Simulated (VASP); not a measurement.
GaSb:

```
Ga Sb
1.0
     4.32052    0.00000    0.00000
    -2.16026    3.74168    0.00000
     0.00000    0.00000    7.13297
Ga Sb
2 2
Direct
  0.66667 0.33333 0.50068
  0.33333 0.66667 0.00068
  0.66667 0.33333 0.87422
  0.33333 0.66667 0.37422
```

Measurements of this composition are mostly on another form, of space group No. 216.

```yaml
Program: VASP 6.6.1
Task: relaxation of cell and atoms
Functional: RPBE
Potentials_or_basis: VASP PAW PBE potentials, release 64 (Ga_d, Sb)
Cutoff: 600 eV
k_mesh: 12 × 12 × 6
Occupations: gaussian, width 0.1 eV
Spin: no spin polarisation
```

At the start: pressure 3.5 GPa; volume 28.83 Å³/atom.

Q: Where does the relaxation end?

A: Over 7 steps the energy falls by 22.5 meV/atom and the volume is 31.03 Å³/atom (+7.6 %); space group P6_3mc (No. 186, to 0.05 Å).

The path:
| step | energy change (eV) | largest force (eV/Å) | pressure (GPa) | volume (Å³) |
| --- | --- | --- | --- | --- |
| 1 | 0.0000 | 0.0086 | 3.50 | 115.31 |
| 2 | -0.0858 | 0.0235 | -0.62 | 126.15 |
| 3 | -0.0898 | 0.0209 | -0.02 | 124.09 |
| 4 | -0.0897 | 0.0206 | 0.08 | 123.91 |
| 5 | -0.0898 | 0.0096 | 0.08 | 123.92 |
| 6 | -0.0899 | 0.0008 | 0.08 | 123.93 |
| 7 | -0.0899 | 0.0027 | 0.00 | 124.12 |

Final structure:
```
CELL_PARAMETERS angstrom
4.43022 0.00000 0.00000
-2.21511 3.83668 0.00000
0.00000 0.00000 7.30254
ATOMIC_POSITIONS crystal
Ga 0.66667 0.33333 0.50038
Ga 0.33333 0.66667 0.00038
Sb 0.66667 0.33333 0.87452
Sb 0.33333 0.66667 0.37452
```

Caveat: the PAW data sets were made with another functional, which shifts forces and pressure a little.

The RPBE cell relaxation behind this (4 atoms in its input) needed 23 min of wall time on one MPI rank of Intel Xeon Platinum 8259CL (Skylake/Cascade Lake). Launch command: `mpirun -np 1 vasp_std > vasp.out`. The host was shared with other jobs, which can slow a run.
